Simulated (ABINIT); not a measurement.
NbC (Niobocarbide):

```
Nb C
1.0
     0.00000    2.23455    2.23455
     2.23455    0.00000    2.23455
     2.23455    2.23455    0.00000
Nb C
1 1
Cartesian
  0.0000 0.0000 0.0000
  2.2346 2.2346 2.2346
```

Base run:

```yaml
Program: ABINIT 10.8.3 (patched build)
Functional: AM05
Potentials_or_basis: JTH PAW PBE v2.0
Cutoff: 517 eV
k_mesh: 10 × 10 × 10
Occupations: fermi-dirac, width 0.05 eV
Spin: spin-orbit coupling, no magnetisation
```

Its results: band gap on the k mesh none (metal or under the smearing width); pressure -6.1 GPa.

Task: After a change of settings the same cell gave: band gap on the k mesh none (metal or under the smearing width); pressure 5.3 GPa. Which change was it?
A. functional from AM05 to BP86; spin from spin-orbit coupling, no magnetisation to no spin polarisation
B. functional from AM05 to rPW86PBE
C. functional from AM05 to revPBE
D. spin from spin-orbit coupling, no magnetisation to no spin polarisation

Result: C.

revPBE binds less tightly than AM05, so the same cell stands under more pressure.

Caveats: the PAW data sets were made with another functional, which shifts forces and pressure a little.

Runs at the PBE level aren't shown here.

Cost: 11 timed runs behind this (inputs of 2 atoms) needed 24 s to 2.5 min of wall time each (median 99 s), on one thread of Arm Neoverse V1 or Arm Neoverse V2. Of these: BP86 band structure, 26 s; AM05 band structure with spin-orbit coupling, 2.5 min. Launch command: `abinit run.abi > log 2>&1`. This isn't a like-for-like benchmark. The hosts were shared with other jobs, which can slow a run.
